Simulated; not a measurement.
## Ta$_{2}$Be: computed DOS

Space group I4/mcm (No. 140). a = 6.019 Å, b = 6.019 Å, c = 4.902 Å, α = 90.00°, β = 90.00°, γ = 90.00°
```csv
atom,site,symmetry,x,y,z
Ta,8h,m.2m,0.1602,0.3398,0.0000
Be,4a,422,0.0000,0.0000,0.7500
```

The runs use the primitive cell with vectors (-3.009, 3.009, 2.451), (3.009, -3.009, 2.451), (3.009, 3.009, -2.451) Å, to which the k mesh refers.

The cell is the one relaxed in the Materials Project (mp-11278), not relaxed further here; entries there can be hypothetical.

No spin–orbit coupling, which matters for the heavy atoms here.

Computed with DFT, PBE, all-electron LAPW, scalar-relativistic.

Sampling and basis: a Γ-centred 7×7×7 k mesh, Fermi–Dirac smearing of 0.05 eV, basis error target 1 meV/atom, no spin polarisation.

States per eV and cell, averaged over 0.4 eV, from -8.2 to 5.6 eV, with energies (bin centres) from the Fermi level; empty bins are left out. The partial columns, the largest 3 alone, are projections on Löwdin-orthogonalised atomic shells (those that the program's projection atoms carry: the occupied ones and, for some elements, an empty d or f shell; other empty shells have no column), summed over atoms of an element. Weights on diffuse s and p shells depend on that basis and aren't pure angular character.

```tsv
E (eV)	total	Ta 5d	Ta 6s	Be 2s
-8.1	0.07	0.00	0.05	0.02
-7.7	0.26	0.00	0.18	0.06
-7.3	0.40	0.01	0.27	0.10
-6.9	0.52	0.02	0.34	0.13
-6.5	0.66	0.05	0.41	0.16
-6.1	0.87	0.10	0.50	0.22
-5.7	1.27	0.23	0.65	0.33
-5.3	1.04	0.25	0.48	0.26
-4.9	1.90	0.69	0.71	0.42
-4.5	2.18	1.01	0.76	0.31
-4.1	2.73	1.54	0.77	0.31
-3.7	3.87	2.48	0.81	0.43
-3.3	3.03	2.21	0.50	0.21
-2.9	1.83	1.41	0.26	0.09
-2.5	2.70	2.13	0.33	0.11
-2.1	3.91	3.35	0.31	0.09
-1.7	6.94	6.20	0.29	0.12
-1.3	6.72	5.78	0.28	0.19
-0.9	7.75	6.34	0.39	0.20
-0.5	7.58	5.74	0.40	0.23
-0.1	4.79	3.61	0.25	0.26
0.3	2.94	2.51	0.17	0.04
0.7	3.16	2.63	0.13	0.06
1.1	2.98	2.64	0.11	0.02
1.5	3.65	3.35	0.10	0.02
1.9	2.67	2.42	0.09	0.02
2.3	3.21	2.87	0.14	0.03
2.7	3.59	3.16	0.15	0.03
3.1	2.38	2.05	0.11	0.03
3.5	3.05	2.72	0.11	0.03
3.9	4.19	3.69	0.16	0.04
4.3	5.70	5.07	0.13	0.06
4.7	5.42	4.84	0.15	0.08
5.1	3.17	2.81	0.07	0.06
5.5	3.32	2.90	0.09	0.08
```

(1) Which of the resolved shells contributes most within 0.3 eV of the Fermi level?

(2) Where is the centre of the filled Ta 5d states between -14 eV and the top of the filled states?

Results:

(1) Ta 5d, with 77 % of all states there; Ta 6s follows with 5 %.

(2) -1.87 eV from the Fermi level.

The run behind this (6 atoms in its input) needed 4.7 min of wall time on 2 threads of Arm Neoverse V1. Launch command: `dft run input.yaml --threads 2 --pin off --max-ram 6144MiB --backend cpu --events-out ev --progress --plain --runs-dir out`. The host was shared, so the time is rough. The program was a development build.
